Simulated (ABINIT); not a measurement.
BW:

```
CELL_PARAMETERS angstrom
1.58091 -4.24112 0.00000
1.58091 4.24112 0.00000
0.00000 0.00000 3.09513
ATOMIC_POSITIONS crystal
W 0.14461 0.85539 0.25000
W 0.85539 0.14461 0.75000
B 0.43898 0.56102 0.25000
B 0.56102 0.43898 0.75000
```

The cell comes from a database or a generator and needn't be the stable form of this composition.

Base run:

- Program: ABINIT 10.8.3 (patched build)
- Functional: PBEsol
- Potentials or basis: PseudoDojo NC SR PBEsol v0.4 stringent
- Cutoff: 925 eV
- k mesh: 7 × 7 × 7
- Occupations: fermi-dirac, width 0.05 eV
- Spin: no spin polarisation

Its results: band gap on the k mesh none (metal or under the smearing width); pressure -3.5 GPa; largest force 0.142 eV/Å.

Question: The run is repeated on the same cell with these changes: functional from PBEsol to LDA; potentials or basis from PseudoDojo NC SR PBEsol v0.4 stringent to PseudoDojo NC SR LDA v0.4.1 standard; cutoff from 925 eV to 816 eV. What comes out?

Answer: Band gap on the k mesh none (metal or under the smearing width); pressure -11.2 GPa; largest force 0.099 eV/Å.

Wall times with 4 atoms in the input: PBEsol single point, 43 s on 4 MPI ranks of Intel Xeon Platinum 8488C (Sapphire Rapids); LDA single point, 2.4 min on one thread of Arm Neoverse V1. Launch command of the longer: `abinit run.abi > log 2>&1`. Each time covers all that its run computed. The hosts were shared with other jobs.
